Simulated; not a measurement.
**LuVO₄, relaxation**

The input file (plane waves):

```yaml
crystal:
  lattice:
    - [-3.51122343, 3.51122343, 3.13976451]
    - [3.51122343, -3.51122343, 3.13976451]
    - [3.51122343, 3.51122343, -3.13976451]
  atoms:
    - { symbol: Lu, position: [0.875, 0.125, 0.75] }
    - { symbol: Lu, position: [0.125, 0.875, 0.25] }
    - { symbol: V, position: [0.625, 0.375, 0.25] }
    - { symbol: V, position: [0.375, 0.625, 0.75] }
    - { symbol: O, position: [0.6482, 0.21, 0.4382] }
    - { symbol: O, position: [0.21, 0.2718, 0.5618] }
    - { symbol: O, position: [0.2718, 0.21, 0.0618] }
    - { symbol: O, position: [0.21, 0.6482, 0.9382] }
    - { symbol: O, position: [0.3518, 0.79, 0.5618] }
    - { symbol: O, position: [0.79, 0.3518, 0.0618] }
    - { symbol: O, position: [0.7282, 0.79, 0.9382] }
    - { symbol: O, position: [0.79, 0.7282, 0.4382] }
kpoints:
  mp_grid: { grid: [4, 4, 4], shift: [0, 0, 0] }
magnetization:
  spin_polarized: true
scf:
  occupations: { method: fermi_dirac }
  lower_state_search: "off"
hamiltonian:
  pseudopotentials: { kind: paw }
  xc: pbe
  hubbard:
    projectors: all-electron-ortho-atomic
    sites: [{ species: V, l: d, u_eff: 1.18 }]
basis:
  ecutwfc: 420
  fft_grid_basis: typed
relax:
  max_steps: 80
  cell: { p_target: 20.0 }
  f_tol: 0.03
output:
  forces: true
  stress: true
  eigenvalues: true
  bader: true
  populations: true
  elf: true
  write_potential: true
  volumetric_format: npy
  dos:
    e_range: [-12, 8]
    de: 0.05
    projected: { site_lists: { Lu: [Lu], O: [O], V: [V] } }
  write_density: true
checkpoint:
  read: saved_state
```

The command:

```bash
dft run input.yaml --threads 2 --pin off --max-ram 4096MiB --backend cpu --events-out ev --progress --plain --runs-dir out
```

Origin of the cell: a database entry, scaled a little.

The smearing width isn't typed, so it takes its default of 0.1 eV.

The saved state is a converged single point of the same cell.

Steps («new basis» is an SCF on plane waves selected anew at the same cell):

| step | ΔH (meV/atom) | max force component (eV/Å) | P (GPa) | volume (Å³) | SCF iterations | step was |
| --- | --- | --- | --- | --- | --- | --- |
| 1 | 0.0 | 1.319 | 6.58 | 154.84 | 8 | accepted |
| 2 | -94.2 | 0.325 | 24.83 | 137.73 | 10 | accepted |
| 3 | -99.7 | 0.186 | 19.82 | 141.10 | 8 | accepted |
| 4 | -100.5 | 0.087 | 19.92 | 140.92 | 7 | accepted |
| 5 | -100.9 | 0.030 | 20.24 | 140.74 | 7 | accepted |
| 6 | -100.9 | 0.010 | 19.93 | 140.86 | 6 | accepted |
| 7 | -100.9 | 0.000 | 20.00 | 140.83 | 5 | accepted |
| 8 | -97.9 | 0.001 | 19.52 | 140.83 | 8 | new basis |
| 9 | -98.0 | 0.000 | 20.01 | 140.53 | 7 | accepted |
| 10 | -97.9 | 0.000 | 20.00 | 140.53 | 7 | new basis |

Step 1, with forces in eV/Å:

```xyz
12
Lattice="-3.511 3.511 3.140 3.511 -3.511 3.140 3.511 3.511 -3.140" Properties=species:S:1:pos:R:3:forces:R:3 pbc="T T T" step=1
Lu    0.000    5.267    0.785    0.000    0.000    0.000
Lu    3.511   -1.756    2.355    0.000    0.000    0.000
V     0.000    1.756    2.355    0.000    0.000    0.000
V     3.511    1.756    0.785    0.000    0.000    0.000
O     0.000    3.077    1.319    0.000    1.166   -1.319
O     2.190    1.756   -0.251   -1.166    0.000   -1.319
O     0.000    0.434    1.319    0.000   -1.166   -1.319
O     4.833    1.756   -0.251    1.166    0.000   -1.319
O     3.511    0.434    1.821    0.000   -1.166    1.319
O    -1.322    1.756    3.391   -1.166    0.000    1.319
O     3.511    3.077    1.821    0.000    1.166    1.319
O     1.322    1.756    3.391    1.166    0.000    1.319
```

Step 2, with forces in eV/Å:

```xyz
12
Lattice="-3.395 3.395 2.987 3.395 -3.395 2.987 3.395 3.395 -2.987" Properties=species:S:1:pos:R:3:forces:R:3 pbc="T T T" step=2
Lu    0.000    5.093    0.747    0.000    0.000    0.000
Lu    3.395   -1.698    2.240    0.000    0.000    0.000
V     0.000    1.698    2.240    0.000    0.000    0.000
V     3.395    1.698    0.747    0.000    0.000    0.000
O     0.000    3.015    1.193    0.000   -0.325   -0.033
O     2.078    1.698   -0.300    0.325    0.000   -0.033
O     0.000    0.381    1.193    0.000    0.325   -0.033
O     4.712    1.698   -0.300   -0.325    0.000   -0.033
O     3.395    0.381    1.794    0.000    0.325    0.033
O    -1.317    1.698    3.287    0.325    0.000    0.033
O     3.395    3.015    1.794    0.000   -0.325    0.033
O     1.317    1.698    3.287   -0.325    0.000    0.033
```

Step 3, with forces in eV/Å:

```xyz
12
Lattice="-3.408 3.408 3.037 3.408 -3.408 3.037 3.408 3.408 -3.037" Properties=species:S:1:pos:R:3:forces:R:3 pbc="T T T" step=3
Lu    0.000    5.113    0.759    0.000    0.000    0.000
Lu    3.408   -1.704    2.277    0.000    0.000    0.000
V     0.000    1.704    2.277    0.000    0.000    0.000
V     3.408    1.704    0.759    0.000    0.000    0.000
O     0.000    3.013    1.216    0.000   -0.021   -0.186
O     2.100    1.704   -0.302    0.021    0.000   -0.186
O     0.000    0.396    1.216    0.000    0.021   -0.186
O     4.717    1.704   -0.302   -0.021    0.000   -0.186
O     3.408    0.396    1.821    0.000    0.021    0.186
O    -1.309    1.704    3.339    0.021    0.000    0.186
O     3.408    3.013    1.821    0.000   -0.021    0.186
O     1.309    1.704    3.339   -0.021    0.000    0.186
```

Step 4, with forces in eV/Å:

```xyz
12
Lattice="-3.403 3.403 3.042 3.403 -3.403 3.042 3.403 3.403 -3.042" Properties=species:S:1:pos:R:3:forces:R:3 pbc="T T T" step=4
Lu    0.000    5.105    0.760    0.000    0.000    0.000
Lu    3.403   -1.702    2.281    0.000    0.000    0.000
V     0.000    1.702    2.281    0.000    0.000    0.000
V     3.403    1.702    0.760    0.000    0.000    0.000
O     0.000    3.005    1.210    0.000   -0.035   -0.087
O     2.100    1.702   -0.310    0.035    0.000   -0.087
O     0.000    0.399    1.210    0.000    0.035   -0.087
O     4.706    1.702   -0.310   -0.035    0.000   -0.087
O     3.403    0.399    1.831    0.000    0.035    0.087
O    -1.303    1.702    3.352    0.035    0.000    0.087
O     3.403    3.005    1.831    0.000   -0.035    0.087
O     1.303    1.702    3.352   -0.035    0.000    0.087
```

Step 5, with forces in eV/Å:

```xyz
12
Lattice="-3.401 3.401 3.041 3.401 -3.401 3.041 3.401 3.401 -3.041" Properties=species:S:1:pos:R:3:forces:R:3 pbc="T T T" step=5
Lu    0.000    5.102    0.760    0.000    0.000    0.000
Lu    3.401   -1.701    2.281    0.000    0.000    0.000
V     0.000    1.701    2.281    0.000    0.000    0.000
V     3.401    1.701    0.760    0.000    0.000    0.000
O     0.000    2.997    1.202    0.000    0.030   -0.024
O     2.105    1.701   -0.318   -0.030    0.000   -0.024
O     0.000    0.404    1.202    0.000   -0.030   -0.024
O     4.698    1.701   -0.318    0.030    0.000   -0.024
O     3.401    0.404    1.839    0.000   -0.030    0.024
O    -1.297    1.701    3.359   -0.030    0.000    0.024
O     3.401    2.997    1.839    0.000    0.030    0.024
O     1.297    1.701    3.359    0.030    0.000    0.024
```

Step 8, with forces in eV/Å:

```xyz
12
Lattice="-3.403 3.403 3.040 3.403 -3.403 3.040 3.403 3.403 -3.040" Properties=species:S:1:pos:R:3:forces:R:3 pbc="T T T" step=8
Lu    0.000    5.105    0.760    0.000    0.000    0.000
Lu    3.403   -1.702    2.280    0.000    0.000    0.000
V     0.000    1.702    2.280    0.000    0.000    0.000
V     3.403    1.702    0.760    0.000    0.000    0.000
O     0.000    2.999    1.201    0.000    0.001    0.000
O     2.106    1.702   -0.319   -0.001    0.000    0.000
O     0.000    0.404    1.201    0.000   -0.001    0.000
O     4.701    1.702   -0.319    0.001    0.000    0.000
O     3.403    0.404    1.839    0.000   -0.001    0.000
O    -1.298    1.702    3.359   -0.001    0.000    0.000
O     3.403    2.999    1.839    0.000    0.001    0.000
O     1.298    1.702    3.359    0.001    0.000    0.000
```

Step 10, with forces in eV/Å:

```xyz
12
Lattice="-3.401 3.401 3.038 3.401 -3.401 3.038 3.401 3.401 -3.038" Properties=species:S:1:pos:R:3:forces:R:3 pbc="T T T" step=10
Lu    0.000    5.101    0.760    0.000    0.000    0.000
Lu    3.401   -1.700    2.279    0.000    0.000    0.000
V     0.000    1.700    2.279    0.000    0.000    0.000
V     3.401    1.700    0.760    0.000    0.000    0.000
O     0.000    2.997    1.200    0.000    0.000    0.000
O     2.104    1.700   -0.319    0.000    0.000    0.000
O     0.000    0.403    1.200    0.000    0.000    0.000
O     4.698    1.700   -0.319    0.000    0.000    0.000
O     3.401    0.403    1.838    0.000    0.000    0.000
O    -1.297    1.700    3.357    0.000    0.000    0.000
O     3.401    2.997    1.838    0.000    0.000    0.000
O     1.297    1.700    3.357    0.000    0.000    0.000
```

```
Enthalpy lowered by     : 97.9 meV/atom
Volume change           : -9.24 %
Final pressure          : 20.00 GPa
Relaxation steps listed : 10
Gap on the mesh         : 3.06 eV
```

Caveats: no spin-orbit coupling, though heavy elements are present; spin is on but no moment was typed; the relaxation held the start's symmetry, so the end may be a saddle point.

Time: 94 s on 2 threads of Intel(R) Xeon(R) 6975P-C (Granite Rapids), with other jobs on the host, peak memory 0.8 GiB, from a saved density.
